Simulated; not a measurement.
**K2LiAlF6: reading a single point**

```
CELL_PARAMETERS angstrom
0.00000 3.89272 3.89272
3.89272 0.00000 3.89272
3.89272 3.89272 0.00000
ATOMIC_POSITIONS crystal
K 0.25000 0.25000 0.25000
K 0.75000 0.75000 0.75000
Li 0.50000 0.50000 0.50000
Al 0.00000 0.00000 0.00000
F 0.76890 0.23110 0.23110
F 0.23110 0.76890 0.23110
F 0.23110 0.76890 0.76890
F 0.76890 0.23110 0.76890
F 0.23110 0.23110 0.76890
F 0.76890 0.76890 0.23110
```

Level: PBE, no spin polarisation; 420 eV; 6×6×6 Γ-centred mesh; fermi-dirac occupations (width 0.1 eV); the program, fixed geometry.

**Forces.** The largest is on F5 (and as large on other atoms): 0.65 eV/Å, components (0.65, 0.00, 0.00). It makes 180° with the line to a nearest neighbour, Al4 at 1.80 Å, pointing away from it.
**Band edges.** Within 0.7 eV of the edges, the states project mainly on F p (99 %) below the gap and on K s (48 %), F s (21 %) and Li s (16 %) above it.
**Electronic structure.** The gap is 8.05 eV, direct at the points sampled.
**Formation energy.** -3.18 eV an atom against the elements' usual phases (free molecules for gases, crystals otherwise, with no correction for O₂ or N₂), so it is bound against them; other compounds may still compete. Relaxing would lower it.
**Stress.** The pressure is 6.4 GPa (compression positive), so with the atoms held at these fractions the cell would first expand.

Origin: a database entry at a rescaled volume.

Run time: the run behind this (10 atoms in its input) needed 48 s on one thread (processor not recorded). The program was a development build.
